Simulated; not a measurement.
## TaP under changes of volume

One of the cells (15.756 Å³/atom); the others are scaled copies at fixed shape and fractional positions:

```
Ta P
1.0
    -1.66250    1.66250    5.70070
     1.66250   -1.66250    5.70070
     1.66250    1.66250   -5.70070
Ta P
2 2
Direct
  0.74958 0.74958 0.00000
  0.49958 0.99958 0.50000
  0.16642 0.16642 0.00000
  0.91642 0.41642 0.50000
```

The cell is a database's computed one.

```yaml
Program: an electronic-structure code
Functional: PBEsol
Potentials_or_basis: all-electron LAPW, scalar-relativistic
Cutoff: 235 eV (chosen from the basis error)
Basis_error_allowed: 0.002 eV/atom
k_mesh: 11 × 11 × 11
Occupations: fermi-dirac, width 0.05 eV
Spin: no spin polarisation
```

| volume (Å³/atom) | energy over the lowest point (meV/atom) | pressure (GPa) | largest force (eV/Å) |
| --- | --- | --- | --- |
| 14.811 | 19.07 | 10.0 | 0.040 |
| 15.126 | 4.63 | 4.8 | 0.030 |
| 15.441 | 0.00 | 0.0 | 0.021 |
| 15.756 | ? | ? | ? |
| 16.071 | 16.33 | -8.0 | 0.005 |
| 16.386 | 35.60 | -11.5 | 0.001 |
| 16.702 | 61.27 | -14.6 | 0.007 |

Q: What does the run at 15.756 Å³/atom give?

A: Energy over the lowest point 4.19 meV/atom; pressure -4.2 GPa; largest force 0.013 eV/Å.

Worked out: A Birch-Murnaghan fit of order 3 (a polynomial in V^(-2/3)) to the other rows has its minimum at 15.44 Å³/atom with B0 = V·E''(V) = 220 GPa and B' = 4.3 at fixed shape and positions, which overstates the stiffness. It gives 4.22 meV/atom at 15.756 Å³/atom, against the run's 4.19, and -dE/dV = -4.2 GPa, against -4.2.

Energies are extrapolated to zero smearing.

Time and hardware: 7 timed runs behind this (PBEsol single point; inputs of 4 atoms) needed 1.8 to 2 min of wall time each (median 1.9 min), on 2 threads of Arm Neoverse V2. Launch command: `dft run input.yaml --threads 2 --pin off --max-ram 6144MiB --backend cpu --events-out ev --progress --plain --runs-dir out`. The hosts were shared, so the times are rough. The program was a development build.
